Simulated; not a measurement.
Calculated ¹⁷O NMR of the central transition for K2CaC2O6

Cell: a structure deposited in the COD whose atoms were relaxed with PBE, the cell held.

Space group R-3m:H (No. 166); a = 5.3800, c = 18.1200 Å, γ = 120.00°.

| site | Wyckoff | site symmetry | x | y | z |
| --- | --- | --- | --- | --- | --- |
| K | 6c | 3m | 0.0000 | 0.0000 | 0.2091 |
| Ca | 3a | -3m | 0.0000 | 0.0000 | 0.0000 |
| C | 6c | 3m | 0.0000 | 0.0000 | 0.5878 |
| O | 18h | .m | 0.1390 | 0.8610 | 0.5872 |

One atom of each set is listed; the run and its k-mesh use a cell of 11 atoms with edges of 6.79, 6.79, 6.79 Å.

All values are calculated (DFT, PBE, plane waves and PAW, scalar-relativistic, 420 eV cutoff, Γ-centred 5×5×5 k-points, Fermi–Dirac smearing 0.02 eV), not measured.

¹⁷O has I = 5/2 and Q = -25.58 mb (Pyykkö 2018); at 28.2 T its Larmor frequency is ν₀ = 162.8 MHz. Only the quadrupole interaction is simulated: positions count from each site's isotropic chemical shift, and J coupling is left out, as are shift anisotropy and dipolar coupling, which fast spinning averages.

Simulated pattern of one O site (fast magic-angle spinning, Gaussian broadening 0.3 kHz):

```tsv
offset (kHz)	height
-6.269	0
-6.098	1
-5.927	6
-5.757	13
-5.586	16
-5.416	16
-5.245	17
-5.074	17
-4.904	18
-4.733	19
-4.563	20
-4.392	21
-4.221	22
-4.051	23
-3.880	24
-3.710	26
-3.539	32
-3.368	49
-3.198	72
-3.027	93
-2.857	100
-2.686	81
-2.515	63
-2.345	53
-2.174	47
-2.003	43
-1.833	40
-1.662	37
-1.492	35
-1.321	33
-1.150	31
-0.980	29
-0.809	28
-0.639	27
-0.468	26
-0.297	25
-0.127	20
0.044	9
0.214	1
0.385	0
```

(1) Which |C_Q| and η does the pattern imply?

Results:

(1) The pattern spans 5.92 kHz before broadening and its centre of gravity is at -2.70 kHz, which fixes P_Q; the places of the horns and steps fix η. That gives P_Q = 8.55 MHz, |C_Q| = 7.44 MHz and η = 0.98. The sign of C_Q can't be read from the pattern.

Run time: a run of the calculation behind this (11 atoms in its input) took 33 s on one thread of Intel Xeon Platinum 8375C (Ice Lake), with a peak memory of 0.6 GiB. Launch command: `dft run input.yaml --threads 1 --pin off --max-ram 2560MiB --backend cpu --events-out ev --progress --plain --runs-dir out`. The host was shared, and the program was a development build.
